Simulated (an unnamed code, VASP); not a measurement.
**GeSe in VASP and in the unnamed code**

Contents of INCAR:

```
SYSTEM = GeSe
ALGO = Fast ; EDIFF = 1E-6
ENCUT = 520 ; GGA = PE
ISIF = 2 ; ISMEAR = 0
IVDW = 12 ; LASPH = .TRUE.
LCHARG = .FALSE. ; LREAL = .FALSE.
LWAVE = .FALSE. ; NBANDS = 17
NELM = 100 ; PREC = Accurate
SIGMA = 0.03
```

Contents of KPOINTS:

```
k-points
0
G
  10 10 10
  0 0 0
```

File POSCAR:

```
GeSe
1.0
    0.0000000000      2.8157265540      2.8157265540
    2.8157265540      0.0000000000      2.8157265540
    2.8157265540      2.8157265540      0.0000000000
Ge Se
1 1
Direct
    0.0184956508     -0.0184956508     -0.0184956508
    0.4829894630      0.5170105370      0.5170105370
```

Input for the unnamed code:

```yaml
crystal:
  lattice:
    - [0.0, 2.815726554, 2.815726554]
    - [2.815726554, 0.0, 2.815726554]
    - [2.815726554, 2.815726554, 0.0]
  atoms:
    - { symbol: Ge, position: [0.0184956508, -0.0184956508, -0.0184956508] }
    - { symbol: Se, position: [0.482989463, 0.517010537, 0.517010537] }
basis:
  ecutwfc: 420
kpoints:
  mp_grid: { grid: [10, 10, 10] }
hamiltonian:
  xc: pbe
  pseudopotentials: { kind: paw, paw: { folder: soft_1 } }
  dispersion: d3bj
scf:
  occupations: { method: gaussian, width: 0.03 }
output:
  forces: true
  stress: true
  eigenvalues: true
```

Change from the starting cell: mode 1 frozen in at -0.103 Å, equal normal strain along x, y and z +0.0083.

Alike in both runs: task single point; functional PBE; dispersion D3(BJ); k mesh 10 × 10 × 10; occupations gaussian, width 0.03 eV; no spin polarisation.

```csv
,VASP,unnamed code
version,VASP 6.6.1,unnamed code
potentials or method,"VASP PAW PBE potentials, release 64 (Ge_d, Se)","scalar-relativistic, plane waves, PAW"
plane-wave cutoff (eV),520,420
valence electrons in the cell,20,30
```

|  | VASP | unnamed code | unnamed code less VASP |
| --- | --- | --- | --- |
| gap on the k mesh at the Fermi level (eV) | 0.68 | 0.68 | -0.005 |
| least direct gap on the mesh (eV) | 0.68 | 0.68 | -0.005 |
| pressure (GPa) | -0.6 | -0.6 | +0.04 |
| largest component of the traceless stress (GPa) | 0.77 | 0.75 | -0.017 |
| rms of the force components (eV/Å) | 0.003 | 0.008 | +0.0041 |

Atom by atom the forces differ by 0.004 eV/Å (rms over components). The functional is the same, so the differences come from potentials, cutoffs and numerics. The two sets of potentials don't hold the same shells in valence.

A k mesh can miss the band edges.

How long it took:

|  | VASP | unnamed code |
| --- | --- | --- |
| wall time | not given | 15 s |
| run on | 1 core | 1 thread |
| processor | Intel Xeon 6975P-C (Granite Rapids) | Arm Neoverse N1 |
| launch command | `mpirun -np 1 vasp_std > vasp.out` | `dft run input.yaml --threads 1 --pin off --max-ram 2048MiB --backend cpu --events-out ev --progress --plain --runs-dir out` |

Each time is that of a single run on a host shared with other jobs, which can slow it. A run may also have computed things that aren't shown. The unnamed code was a development build. These times show the scale of the cost.
